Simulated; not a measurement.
MnPt₃ (space group Pm-3m) relaxed with several functionals (plane waves to 420 eV, scalar-relativistic PAW, no spin-orbit coupling, symmetry kept). The database cell has 14.80 Å³/atom; its temperature or method isn't stated, so the comparison with it is no error of the functional. Collinear spin.

```json
{"functional": "PBE", "conventional cell": "a = 3.927 Å, b = 3.927 Å, c = 3.927 Å, α = 90.00°, β = 90.00°, γ = 90.00°", "V (Å³/atom)": "15.14", "against the database cell (%)": "2.3", "gap on mesh (eV)": "0.00", "largest moment (μB)": "3.79"}
{"functional": "LDA", "conventional cell": "a = 3.842 Å, b = 3.842 Å, c = 3.842 Å, α = 90.00°, β = 90.00°, γ = 90.00°", "V (Å³/atom)": "14.18", "against the database cell (%)": "-4.1", "gap on mesh (eV)": "0.00", "largest moment (μB)": "3.58"}
{"functional": "PBE+D3(BJ)", "conventional cell": "a = 3.886 Å, b = 3.886 Å, c = 3.886 Å, α = 90.00°, β = 90.00°, γ = 90.00°", "V (Å³/atom)": "14.67", "against the database cell (%)": "-0.8", "gap on mesh (eV)": "0.00", "largest moment (μB)": "3.74"}
```

 Only parallel moments were tried here.

Wall-clock times with 4 atoms in the input, where recorded: PBE+D3(BJ) cell relaxation, 2.8 min; PBE cell relaxation, 3 min; LDA cell relaxation, 3.9 min. They ran on one thread of Arm Neoverse V1. This isn't a like-for-like benchmark. The hosts were shared with other jobs. The program was a development build.
